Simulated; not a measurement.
MnRh, DFT, PBE, all-electron LAPW, scalar-relativistic, run on 1 thread of AMD EPYC 9R45 (Zen 5) on a shared host.

Structure from Materials Project entry mp-417 (possibly hypothetical), not relaxed further. The listed cell was then made from it by scaling, straining or moving an atom.

Command: `dft run input.yaml --threads 1 --pin off --max-ram 3072MiB --backend cpu --events-out ev --progress --plain --runs-dir out`

```yaml
crystal:
  lattice:
    - [2.9662125432, 0.0, 0.0]
    - [0.0, 2.9662125432, 0.0]
    - [0.0, 0.0, 2.9662125432]
  atoms:
    - { symbol: Mn, position: [0.0, 0.0, 0.0], spin: 4.0 }
    - { symbol: Rh, position: [0.5, 0.5, 0.5], spin: 1.0 }
magnetization:
  spin_polarized: true
kpoints:
  mp_grid: { grid: [11, 11, 11] }
scf:
  occupations: { method: fermi_dirac, width: 0.05 }
hamiltonian:
  xc: pbe
  pseudopotentials: { kind: all_electron, lapw: { basis_error: 0.001 } }
output:
  forces: true
  stress: true
  eigenvalues: true
```

(1) How large is the problem that the program sets up?

(2) Estimate the wall time.

(3) And the same cell and mesh by PAW (frozen-core files), asked for forces, stress, eigenvalues, efg, write_density, write_potential, elf, on the same hardware?

(4) And the same cell and mesh by crystal-made all-electron datasets, asked for forces, stress, eigenvalues, efg, on the same hardware?

Answers

(1) 56 irreducible k-points, 305 plane waves at Γ, 29 bands.

(2) 15 s of wall time for 10 SCF iterations. Times on shared machines scatter by tens of per cent.

(3) 5.5 s.

(4) 16 s.
